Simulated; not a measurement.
**Calculated 17O NMR of the central transition for La2CO5**

Cell: a Materials Project structure (computed, not necessarily an observed phase), atoms as given.

Space group Ama2 (No. 40); a = 15.9805, b = 7.0735, c = 4.1463 Å.

```
site  Wyckoff  site symmetry       x       y       z
  La       8c              1  0.4053  0.1664  0.4989
   C       4b            m..  0.2500  0.0338  0.1013
  O7       8c              1  0.3218  0.9913  0.9725
 O11       8c              1  0.9431  0.1673  0.4981
 O15       4b            m..  0.2500  0.1229  0.3724
```

One atom of each set is listed; the run and its k-mesh use a cell of 16 atoms with edges of 15.98, 4.10, 4.10 Å.

All values are calculated (DFT, r2SCAN, plane waves and PAW (field gradients read without the response of the frozen cores, which leaves them typically 4 to 6 % off), scalar-relativistic, 500 eV cutoff, Γ-centred 2×7×7 k-points, Fermi–Dirac smearing 0.02 eV), not measured.

17O has I = 5/2 and Q = -25.58 mb (Pyykkö 2018); at 14.1 T its Larmor frequency is ν₀ = 81.4 MHz. Only the quadrupole interaction is simulated: positions count from each site's isotropic chemical shift, and shift anisotropy, dipolar and J coupling are left out, though they dominate static lines narrower than about 10 kHz.

Simulated pattern of one O site (static powder, Gaussian broadening 1 kHz):

offset (kHz), height and a bar:
```
   -24.82          0 
   -23.16         10 ###
   -21.49         29 #########
   -19.83         31 #########
   -18.17         32 ##########
   -16.51         34 ##########
   -14.85         36 ###########
   -13.19         38 ############
   -11.53         41 ############
    -9.87         45 #############
    -8.21         49 ###############
    -6.55         54 ################
    -4.88         63 ###################
    -3.22         79 ########################
    -1.56         96 #############################
     0.10         88 ##########################
     1.76        100 ##############################
     3.42         59 ##################
     5.08         35 ##########
     6.74         31 #########
     8.40         28 ########
    10.07         26 ########
    11.73          9 ###
    13.39          0
```

Question: Which |C_Q| and η does the pattern imply?

Answer: The pattern spans 34.4 kHz before broadening and its centre of gravity is at -4.61 kHz, which fixes P_Q; the places of the horns and steps fix η. That gives P_Q = 7.91 MHz, |C_Q| = 7.12 MHz and η = 0.84, the values that the calculation gives site O15 (1 C at 1.29 Å; also 2 La at 2.55 Å). The other sites have |C_Q| = 8.09, 0.731 MHz. The sign of C_Q can't be read from the pattern.

The largest force is 0.7 eV/Å, so the atoms aren't at the calculated equilibrium and relaxing them would move these values. Without spin–orbit coupling (the program notes it for La) the gradients can shift by some per cent, and by up to a factor of two, as the program warns.

Cost: the run behind this (16 atoms in its input) took 1.8 min (wall time) on one thread of Intel Xeon Platinum 8488C (Sapphire Rapids), with a peak memory of 1.1 GiB. Launch command: `dft run input.yaml --threads 1 --pin off --max-ram 3072MiB --backend cpu --events-out ev --progress --plain --runs-dir out`. The host was shared, and the program was a development build.
